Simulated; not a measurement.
Runs of the program on TiS2. It takes space group P-3m1 (No. 164, trigonal). The conventional cell has a = 3.412 Å, b = 3.412 Å, c = 5.695 Å, α = 90.00°, β = 90.00°, γ = 120.00°. Around Ti (site symmetry -3m) lie 6 S at 2.43 Å. S (site symmetry 3m) is surrounded by 3 Ti at 2.43 Å.

```tsv
task	level	cell	points for each segment of the path	gap on the mesh (eV)	pressure (GPa)	relaxed volume (Å³/atom)	largest force (eV/Å)
band structure	LDA	as given	14	none	-6.3	-	(a)
band structure	PBEsol	as given	14	none	-3.6	-	0.27
relaxation of cell and atoms	LDA	relaxed	-	-	0.0	17.23	-
relaxation of cell and atoms	PBEsol	relaxed	-	-	0.0	(b)	-
```

Alike in all rows: potentials or basis built-in PAW; no spin polarisation; k mesh 9 × 9 × 5; cutoff (eV) 420; smearing fermi-dirac 0.05 eV.

Question: Fill in the values left out.

Answer: (a) 0.43; (b) 18.26.

Caveats: the PAW data sets come from PBE, with cores solved anew for the run's functional, which leaves a small shift of forces and pressure; the plane-wave basis is chosen anew once the cell has moved, so the energies of steps on either side of that aren't comparable (some runs).

A gap of «none» marks a metal or a gap under the smearing width.

Runs at the PBE level aren't shown here.

Wall time of the runs with 3 atoms in the input: LDA band structure, 2.6 s; PBEsol band structure, 2.7 s; LDA cell relaxation, 5.4 s; PBEsol cell relaxation, 6.1 s. They ran on 2 threads of Intel Xeon Platinum 8259CL (Skylake/Cascade Lake). This isn't a like-for-like benchmark. The hosts were shared, so the times are rough. The program was a development build.
